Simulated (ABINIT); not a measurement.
The system is LaSb.

```xyz
2
Lattice="0.0000 3.2450 3.2450 3.2450 0.0000 3.2450 3.2450 3.2450 0.0000" Properties=species:S:1:pos:R:3 pbc="T T T"
La    0.0000    0.0000    0.0000
Sb    3.2450    3.2450    3.2450
```

Base run:

* Program: ABINIT 10.8.3 (patched build)
* Functional: RPBE
* Potentials or basis: JTH PAW PBE v2.0
* Cutoff: 544 eV
* k mesh: 7 × 7 × 7
* Occupations: fermi-dirac, width 0.05 eV
* Spin: no spin polarisation

Its results: band gap on the k mesh none (metal or under the smearing width); pressure 3.0 GPa.

After a change of settings the same cell gave: band gap on the k mesh none (metal or under the smearing width); pressure 1.4 GPa. Which change was it?
A. functional from RPBE to PW91
B. functional from RPBE to PBEsol
C. functional from RPBE to SOGGA
D. functional from RPBE to PBEsol; k mesh from 7 × 7 × 7 to 9 × 9 × 9

A.

PW91 binds more tightly than RPBE, so the same cell stands under less pressure.

Caveats: the PAW data sets were made with another functional, which shifts forces and pressure a little; spin-orbit coupling is left out, which moves the levels of the heavy elements.

The runs don't all hold the same shells in valence.

Cost: 9 timed runs behind this (inputs of 2 atoms) took 20 s to 3.1 min of wall time each (median 2.4 min), on one thread of Arm Neoverse V1. For example: PBE single point, 32 s; PBEsol band structure (2 runs), 95 s to 3.1 min each; SOGGA band structure, 2.4 min; PW91 band structure, 3.1 min. Each time covers all that its run computed. The hosts were shared, so the times are rough.
